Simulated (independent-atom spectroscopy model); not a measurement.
Photoelectron survey of Li₂ZnGeO₄

Material: Li₂ZnGeO₄, density 3.948 g/cm³ (from a DFT-relaxed cell). Simulated without chemical shifts from Dirac-Slater cross sections, dipole angular factors and TPP-2M paths; analyser transmission is flat. The TPP-2M gap parameter is set to 0, which shortens the paths if the solid is an insulator. Listed are full shells bound by more than 14 eV, with kinetic energy above 150 eV and area above 1 % of the strongest (a doublet is listed only if both partners pass the cuts on binding and kinetic energy, and then whole if its stronger partner passes 1 %); Auger lines and the 2s levels of N, O and F are left out, and shallow levels are bands in real solids.

Input settings:

```yaml
task: "xps"
elements: ["Li", "Zn", "Ge", "O"]
counts: [2, 1, 1, 4]
density: 3.948   # g/cm^3
photon_energy: 1253.6   # eV
source_analyser_angle: 60   # deg
valence_electrons: 42
tpp_gap_parameter: 0.0   # eV
```

Conditions: photon energy 1253.6 eV, 60° between source and analyser.

Peaks as binding energy (eV) (assignment, relative intensity): 29.2 (Ge 3d5/2, 11.3), 29.8 (Ge 3d3/2, 7.8), 54.7 (Li 1s, 1.5), 88.6 (Zn 3p3/2, 21.1), 91.4 (Zn 3p1/2, 10.9), 120.8 (Ge 3p3/2, 26.1), 124.9 (Ge 3p1/2, 13.4), 139.8 (Zn 3s, 10.7), 180.1 (Ge 3s, 12.2), 532.0 (O 1s, 100.0), 1021.8 (Zn 2p3/2, 71.6), 1044.9 (Zn 2p1/2, 34.6).
